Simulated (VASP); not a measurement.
Runs of VASP 6.6.1 on GaAs. It takes space group P6_3mc (No. 186, hexagonal). The conventional cell has a = 4.052 Å, b = 4.052 Å, c = 6.681 Å, α = 90.00°, β = 90.00°, γ = 120.00°. Ga (site symmetry 3m) is surrounded by 4 As at 2.49 to 2.50 Å. As (site symmetry 3m) is surrounded by 4 Ga at 2.49 to 2.50 Å. Measurements of this composition are mostly on another form, of space group No. 216.

```csv
task,level,potentials or basis,cell,k mesh,monkhorst-Pack mesh,gap on the mesh (eV),pressure (GPa),relaxed volume (Å³/atom)
relaxation of cell and atoms,PBE,"VASP PAW PBE potentials, release 64 (Ga_d, As)",relaxed,12 × 12 × 5,-,0.16,0.0,23.76
relaxation of cell and atoms,PBEsol,"VASP PAW PBE potentials, release 64 (Ga_d, As)",relaxed,12 × 12 × 5,-,0.43,0.1,22.68
dielectric tensor,PBEsol,"VASP PAW PBE potentials, release 64 (Ga_d, As)","P6_3mc, 22.69 Å³/atom",15 × 15 × 7,no,0.43,-,-
relaxation of cell and atoms,LDA,"VASP PAW LDA potentials, release 64 (Ga_d, As)",relaxed,12 × 12 × 5,-,(a),0.0,(b)
```

Alike in all rows: no spin polarisation; cutoff (eV) 600; smearing gaussian 0.03 eV.

Task: Fill in the values left out.

Result: (a) 0.52; (b) 22.06.

Caveats: an odd mesh through Γ misses points on the zone boundary, where band edges often lie (some runs); the PAW data sets were made with another functional, which shifts forces and pressure a little (some runs); the gap is small at this level, which inflates the dielectric constant (some runs).

A k mesh can miss the band edges, and the runs leave out spin-orbit coupling on As, Ga.

Time and hardware: 4 timed runs behind this (inputs of 4 atoms) took 63 s to 18 min of wall time each, on 2 MPI ranks of various Intel Xeon processors. For example: PBEsol cell relaxation, 63 s; LDA cell relaxation, 83 s; PBE cell relaxation, 1.8 min. Launch command: `mpirun -np 2 vasp_std > vasp.out`. This isn't a like-for-like benchmark. The hosts were shared with other jobs.
